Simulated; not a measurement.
**ErBi: energy against volume and a worked fit**

```cif
data_structure
_symmetry_space_group_name_H-M 'P 1'
_symmetry_Int_Tables_number 1
_cell_length_a 4.3742
_cell_length_b 4.3742
_cell_length_c 4.3742
_cell_angle_alpha 60.000
_cell_angle_beta 60.000
_cell_angle_gamma 60.000
_cell_volume 59.18
loop_
_atom_site_label
_atom_site_type_symbol
_atom_site_fract_x
_atom_site_fract_y
_atom_site_fract_z
_atom_site_occupancy
Bi1 Bi 0.00000 0.00000 0.00000 1
Er1 Er 0.50000 0.50000 0.50000 1
```

The cell was scaled at fixed shape and fractions and run with an electronic-structure code, all-electron LAPW, scalar-relativistic; PBEsol, k mesh 8 × 8 × 8 on the cell of 2 atoms, fermi-dirac occupations of 0.05 eV, collinear spin, ferromagnetic start, no spin-orbit coupling. Energies are those that the program minimises, any entropy of the smearing included. For a metal such a mesh isn't converged to the digits shown. The magnetic state is the one that the start led to, which needn't be the lowest. Plain semilocal runs treat an open f shell poorly.

```csv
V (Å³/atom),energy over the lowest row (meV/atom)
27.8143,52.98
28.4061,33.13
28.9979,18.38
29.5896,8.23
30.1814,?
30.7732,0.00
31.3650,1.15
```

**Question.** Fit the third-order Birch-Murnaghan form, give V0, B0 and B′, and predict the energy left open.

**Answer.** With y = (V0/V)^(2/3), E = E0 + (9 V0 B0/16) [(y - 1)³ B′ + (y - 1)² (6 - 4y)]. Least squares through the rows shown give V0 = 30.8588 Å³/atom, E0 = -0.04 meV, B0 = 47.16 GPa (1 eV/Å³ = 160.218 GPa) and B′ = 4.25, with a largest miss of 0.01 meV. At V = 30.1814 the form with these constants gives 2.24 meV; the run gave 2.24 meV an atom.

The PBEsol equation of state behind this (2 atoms in its input) needed 15 min of wall time on 2 threads of Arm Neoverse V2. The host was shared with other jobs. The program was a development build.
